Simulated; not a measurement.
The system is GaCo.

```
CELL_PARAMETERS angstrom
2.87800 0.00000 0.00000
0.00000 2.87800 0.00000
0.00000 0.00000 2.87800
ATOMIC_POSITIONS crystal
Ga 0.50000 0.50000 0.50000
Co 0.00000 0.00000 0.00000
```

| Item | Value |
| --- | --- |
| Program | unnamed code |
| Task | relaxation of cell and atoms |
| Functional | PBE |
| Potentials or basis | built-in PAW |
| Cutoff | 420 eV (not typed: the program's choice for these potentials) |
| k mesh | 9 × 9 × 9 |
| Occupations | fermi-dirac, width 0.01 eV |
| Spin | collinear spin, ferromagnetic start |
| Starting moments | [0.0, 2.0] μB |
| Hubbard terms | Co d U = 7.0 eV |

At the start: volume 11.92 Å³/atom.

How do energy, volume and symmetry change on relaxing?

It ends after 9 steps and the volume is 15.79 Å³/atom (+32.5 %); space group Pm-3m (No. 221, to 0.05 Å); moment 2.00 μB per cell.

The path:
```
step  energy change (eV)  largest force (eV/Å)  volume (Å³)
   1              0.0000                0.0000        23.84
   2             -0.4740                0.0000        26.82
   3             -0.6580                0.0000        30.80
   4             -0.6582                0.0000        30.70
   5             -0.6882                0.0000        30.70
   6             -0.6931                0.0000        31.33
   7             -0.6934                0.0000        31.58
   8             -0.6940                0.0000        31.58
   9             -0.6940                0.0000        31.58
```

Final structure:
```cif
data_structure
_symmetry_space_group_name_H-M 'P 1'
_symmetry_Int_Tables_number 1
_cell_length_a 3.1610
_cell_length_b 3.1610
_cell_length_c 3.1610
_cell_angle_alpha 90.000
_cell_angle_beta 90.000
_cell_angle_gamma 90.000
_cell_volume 31.58
loop_
_atom_site_label
_atom_site_type_symbol
_atom_site_fract_x
_atom_site_fract_y
_atom_site_fract_z
_atom_site_occupancy
Ga1 Ga 0.50000 0.50000 0.50000 1
Co1 Co 0.00000 0.00000 0.00000 1
```

Caveat: the magnetic or orbital state may not be the lowest; the electronic state changed during the relaxation; the volume moved by over 15 %; the plane-wave basis is chosen anew once the cell has moved, so the energies of steps on either side of that aren't comparable; the U is typed as a test and isn't derived for this compound.

Time and hardware: the PBE+U cell relaxation behind this (2 atoms in its input) took 82 s of wall time on one thread of AMD EPYC 7B13 (Zen 3), with a peak memory of 0.73 GiB. The command was `dft run input.yaml --threads 1 --pin off --max-ram 2560MiB --backend cpu --events-out ev --progress --plain --runs-dir out`. The host was shared with other jobs. The program was a development build.
